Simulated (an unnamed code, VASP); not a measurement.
Given: the input of a run of VASP 6.6.1 on Ge.

INCAR

```
SYSTEM = Ge
  PREC = Accurate
  ENCUT = 520
  EDIFF = 1E-6
  ISMEAR = -1
  SIGMA = 0.05
  LREAL = .False.
  LASPH = .True.
  NELM = 80
  ALGO = Normal
  ISIF = 2
  LWAVE = .False.
  LCHARG = .False.
  GGA = RE
  IVDW = 13
  NBANDS = 21
```

Contents of KPOINTS:

```
regular mesh
0
Gamma
  8 8 8
  0 0 0
```

File POSCAR:

```
Ge
1.0
    0.0000000000      2.7906767997      2.7906767997
    2.7906767997      0.0000000000      2.7906767997
    2.7906767997      2.7906767997      0.0000000000
Ge
2
Direct
    0.7500000000      0.7500000000      0.7500000000
    0.5000000000      0.5000000000      0.5000000000
```

Potentials or basis: VASP PAW PBE potentials, release 64 (Ge_d).

Run with:

```sh
$ cat potpaw_PBE.64/Ge_d/POTCAR > POTCAR
$ mpirun -np 1 vasp_std > vasp.out
```

Task: Set up the same calculation for the unnamed code. Potentials there: unnamed-code PAW.

Result: As run (the cutoff follows the program's own potentials):

The input input.yaml:

```yaml
crystal:
  lattice:
    - [0.0, 2.7906767997, 2.7906767997]
    - [2.7906767997, 0.0, 2.7906767997]
    - [2.7906767997, 2.7906767997, 0.0]
  atoms:
    - { symbol: Ge, position: [0.75, 0.75, 0.75] }
    - { symbol: Ge, position: [0.5, 0.5, 0.5] }
hamiltonian:
  xc: revpbe
  pseudopotentials: { kind: paw }
  dispersion: d4
kpoints:
  mp_grid: { grid: [8, 8, 8] }
scf:
  occupations: { method: fermi_dirac, width: 0.05 }
output:
  forces: true
  stress: true
  eigenvalues: true
```

Potentials or basis: unnamed-code PAW.

Launch:

```bash
$ dft run input.yaml --threads 2 --pin off --max-ram 5120MiB --backend cpu --events-out ev --progress --plain --runs-dir out
```

Both were run:

|  | VASP | unnamed code | unnamed code less VASP |
| --- | --- | --- | --- |
| gap on the k mesh at the Fermi level (eV) | 0.37 | 0.36 | -0.008 |
| least direct gap on the mesh (eV) | 0.50 | 0.49 | -0.015 |
| pressure (GPa) | 3.9 | 4.0 | +0.15 |
| dispersion energy (meV/atom) | -564.1 | -564.2 | -0.17 |

Caveats: the PAW data sets were made with another functional, which shifts forces and pressure a little (VASP); the PAW data sets come from PBE, with cores solved anew for the run's functional, which leaves a small shift of forces and pressure (unnamed code).

Run times:

|  | VASP | unnamed code |
| --- | --- | --- |
| wall time | not given | 0.67 s |
| run on | 1 core | 2 threads |
| processor | Intel Xeon 6975P-C | Arm Neoverse V2 |
| launch command | `mpirun -np 1 vasp_std > vasp.out` | `dft run input.yaml --threads 2 --pin off --max-ram 5120MiB --backend cpu --events-out ev --progress --plain --runs-dir out` |

Each time is that of a single run on a shared host, so it is rough. A run may also have computed things that aren't shown. The unnamed code was a development build. These times show the scale of the cost.
